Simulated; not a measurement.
## CeNi5: relaxation

Input:

```yaml
crystal:
  lattice:
    - [4.910415, 0.0, 0.0]
    - [-2.455208, 4.252546, 0.0]
    - [0.0, 0.0, 4.019717]
  atoms:
    - { symbol: Ce, position: [0.0, 0.0, 0.0] }
    - { symbol: Ni, position: [0.3333, 0.6667, 0.0] }
    - { symbol: Ni, position: [0.6666, 0.3333, 0.0] }
    - { symbol: Ni, position: [0.5, 0.0, 0.5] }
    - { symbol: Ni, position: [0.5, 0.5, 0.5] }
    - { symbol: Ni, position: [0.0, 0.5, 0.5] }
  symmetry: { tolerance: 0.0003 }
kpoints:
  mp_grid: { grid: [4, 4, 5], shift: [0, 0, 0] }
magnetization:
  spin_polarized: false
scf:
  occupations: { method: fermi_dirac }
  mixing: { algorithm: msr1, beta: 0.05 }
hamiltonian:
  pseudopotentials: { kind: paw }
  xc: pbe
basis:
  ecutwfc: 420
output:
  forces: true
  stress: true
  eigenvalues: true
relax:
  max_steps: 40
  cell: {}
```

Launch command:

```bash
dft run input.yaml --threads 1 --pin off --max-ram 2560MiB --backend cpu --events-out ev --progress --plain --runs-dir out
```

Origin of the cell: a database entry, scaled a little.

The smearing width isn't typed, so it takes its default of 0.1 eV.

Output (shortened):

```
Warning: the atoms were moved onto the symmetric positions of the space group found under crystal.symmetry.tolerance 3.0e-4 (fractional; no operation is sought that the atoms, as they stand i […]
Pseudopotentials: kind: paw
Pseudopotential: Ce, paw, valence charge 12, recommended cutoff 420 eV (normal), Ce.paw
Pseudopotential: Ni, paw, valence charge 18, recommended cutoff 420 eV (normal), Ni.paw
Functional definition: PBE
  exchange = pbe_x(kappa = kappa, mu = beta*pi^2/3)
  correlation = pbe_c(beta = beta)
Crystal: 6 atoms, lattice volume = 83.939 Å³
Basis set: ecut = 420 eV, 1675 PW (Γ), exchange–correlation on 72×72×54 points (8 copies of the dense FFT grid, shifted against one another)
Bands: 62, of which v1, the nominal top of the filled ones, is band 51 counted from 1 (50 counted from 0)
Symmetry: 24 space group operations
Space group: P6/mmm (ITA 191), of the structure as read, at distance tolerance 1.3e-3 Å
[… 5 lines left out …]
Initial density: superposition of atomic densities (neutral atoms: chi_scale 0, normalization atom), corrected by the library's trained network
Functional: x = pbe(κ = 0.804, μ = 0.219515), c = pbe(β = 0.066725)
SCF iter   1: F=—  HF=-35776.380346 eV  Δρ=6.73e-3  dr2=3.56e-2
SCF iter   2: F=—  HF=-35776.377895 eV  Δρ=4.39e-3  dr2=1.00e-2
SCF iter   3: F=—  HF=-35776.377800 eV  Δρ=3.12e-3  dr2=3.45e-3
SCF iter   4: F=—  HF=-35776.378111 eV  Δρ=2.49e-3  dr2=2.23e-3
SCF iter   5: F=—  HF=-35776.378604 eV  Δρ=1.58e-3  dr2=7.76e-4
SCF iter   6: F=—  HF=-35776.379056 eV  Δρ=5.22e-4  dr2=2.18e-4
SCF iter   7: F=—  HF=-35776.379049 eV  Δρ=2.50e-4  dr2=6.55e-5
SCF iter   8: F=—  HF=-35776.379032 eV  Δρ=1.76e-4  dr2=3.04e-5
SCF iter   9: F=—  HF=-35776.379031 eV  Δρ=1.11e-4  dr2=1.03e-5
SCF iter  10: F=—  HF=-35776.379031 eV  Δρ=7.98e-5  dr2=5.79e-6
SCF iter  11: F=—  HF=-35776.379031 eV  Δρ=1.54e-5  dr2=2.48e-7
SCF iter  12: F=-35776.379031 eV  HF=-35776.379031 eV  Δρ=7.36e-6  dr2=4.36e-8
relax step   1: F+E_penalty+E_count = -35776.379031 eV  Δ(F+E_penalty+E_count) = +0.000e0 eV  max|allowed force component| = 5.011e-17 eV/Å  Δτ_max = 0.0000 Å  P = -2.001 GPa  Ω = 83.939 Å³ […]
relax step   2: F+E_penalty+E_count = -35776.386081 eV  Δ(F+E_penalty+E_count) = -7.051e-3 eV  max|allowed force component| = 3.547e-17 eV/Å  Δτ_max = 0.0000 Å  P = -0.533 GPa  Ω = 83.087 Å³ […]
relax step   3: F+E_penalty+E_count = -35776.386906 eV  Δ(F+E_penalty+E_count) = -8.251e-4 eV  max|allowed force component| = 5.551e-17 eV/Å  Δτ_max = 0.0000 Å  P = +0.021 GPa  Ω = 82.787 Å³ […]
relax step   4: F+E_penalty+E_count = -35776.386935 eV  Δ(F+E_penalty+E_count) = -2.883e-5 eV  max|allowed force component| = 2.313e-17 eV/Å  Δτ_max = 0.0000 Å  P = -0.001 GPa  Ω = 82.802 Å³ […]
relax step   5: F+E_penalty+E_count = -35776.386705 eV  Δ(F+E_penalty+E_count) = +2.299e-4 eV  max|allowed force component| = 1.850e-17 eV/Å  Δτ_max = 0.0000 Å  P = +0.002 GPa  Ω = 82.802 Å³  stress off target by 3.26e-3 GPa […]
SCF 5 converged in 11 iterations: F = -35776.386705 eV  dr2 = 3.45e-11
basis re-selected at this cell: Δ(F+E_penalty+E_count) = +2.299e-4 eV, ΔP = +0.003 GPa vs the last step (what re-selecting the basis moved, of the pressure what is left beyond the Pulay corre […]
SCF converged after 11 iterations
Free energy (F): -35776.386705 eV
Harris-Foulkes:  -35776.386705 eV  (|F-HF|=3.64e-11)
Internal energy: -35776.131496 eV  (E = F + TS)
E sigma→0 (E₀):  -35776.259101 eV
Entropy (-TS):   -0.255209 eV (-42.535 meV/atom)
Fermi energy:    16.942950 eV
--- Per-component energies (eV) ---
  E_band       = -1487.275052
  E_kinetic    = 1793.594530
  E_local      = -20882.205772  (includes V_loc(G=0)·N_el)
  E_nonlocal   = 3128.474473
  E_hartree    = 8932.502589
  E_xc         = -651.069174
  E_vxc        = -799.421143  (∫ρ·V_xc dr)
  E_paw        = -13626.250208  (= ΣΔE_a)
  E_vpaw       = -2592.725364  (= ΣTr[D̂ρ^β])
  E_aug_tail   = 0.002507  (compensation charges beyond the density's cutoff)
  E_ewald      = -14471.180442
  E_smearing   = -0.255209  (= −TS)
  Σ components = -35776.386705   (vs F -35776.386705, Δ=0.00e0)
--- Forces (eV/Å), atoms counted from 1 ---
  atom   1  Ce    -0.000000     0.000000     0.000000
  atom   2  Ni    -0.000000     0.000000     0.000000
  atom   3  Ni     0.000000    -0.000000     0.000000
  atom   4  Ni    -0.000000    -0.000000     0.000000
  atom   5  Ni    -0.000000     0.000000     0.000000
  atom   6  Ni     0.000000     0.000000     0.000000
  max |Σ_I F_I| component: 4.63e-18 eV/Å
--- Stress (GPa, compression-positive) ---
        0.001757      -0.000000       0.000000
       -0.000000       0.001757       0.000000
        0.000000       0.000000       0.003260
  P = ⅓ Tr σ = 0.0023 GPa (0.023 kbar)
--- Relaxed structure (4 steps of the walk, 4 accepted, 1 SCFs on fresh bases) ---
  F+E_penalty+E_count = -35776.386705 eV   max|allowed force component| = 1.850e-17 eV/Å   (the final SCF, on the basis selected at the relaxed cell)
  cell:  # Å, volume = 82.8022 Å³
    - [4.893740, 2.876e-7, 0.0]
    - [-2.446870, 4.238103, 0.0]
    - [0.0, 0.0, 3.992358]
  atoms:
    - { symbol: Ce, position: [-5.393e-18, 0.0, 0.0] }
    - { symbol: Ni, position: [0.333333, 0.666667, 0.0] }
    - { symbol: Ni, position: [0.666667, 0.333333, 0.0] }
    - { symbol: Ni, position: [0.500000, 0.0, 0.5] }
    - { symbol: Ni, position: [0.5, 0.5, 0.5] }
    - { symbol: Ni, position: [-5.551e-17, 0.5, 0.5] }
```

Caveats: f shells without a U or exact exchange are poorly placed; no spin polarisation, so a magnetic state may lie lower; no spin-orbit coupling, though heavy elements are present; the k mesh is coarse if the cell is a metal; the relaxation held the start's symmetry, so the end may be a saddle point.

The run took 27 s on 1 thread of Arm Neoverse V1 (shared host), peak memory 0.39 GiB, from the program's own first density.
